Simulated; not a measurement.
# MnAlGe at several levels of theory

One geometry, relaxed with PBE, and single points on it; plane waves with PAW potentials, scalar-relativistic unless the row names spin-orbit coupling. Collinear spin, ending at 3.9 μB a primitive cell. Meshes are on the primitive cell of 6 atoms. Gaps are the least over mesh and band path; pressure is positive in compression. Smearing is Gaussian, 0.10 eV.

```yaml
crystal:
  lattice:
    - [3.88866, 0.00000, 0.00000]
    - [0.00000, 3.88866, 0.00000]
    - [0.00000, 0.00000, 5.91502]
  atoms:
    - { symbol: Mn, position: [0.00000, 0.00000, 0.00000] }
    - { symbol: Mn, position: [0.50000, 0.50000, 0.00000] }
    - { symbol: Al, position: [0.50000, 0.00000, 0.70579] }
    - { symbol: Al, position: [0.00000, 0.50000, 0.29421] }
    - { symbol: Ge, position: [0.50000, 0.00000, 0.27785] }
    - { symbol: Ge, position: [0.00000, 0.50000, 0.72215] }
```

```
 level cutoff (eV) k mesh gap (eV) pressure (GPa) largest moment (μB) rough cost with bands (core-min)
   PBE          420  10×10×6         0             0.0                 1.94                                 6
PBEsol          420  10×10×6         0            -4.5                 1.94                                 8
```

Only parallel moments were tried here.

Hardware used for the timed runs behind this: one thread of Intel Xeon at 2.5 GHz (Skylake/Cascade Lake). The hosts were shared, and the program was a development build.
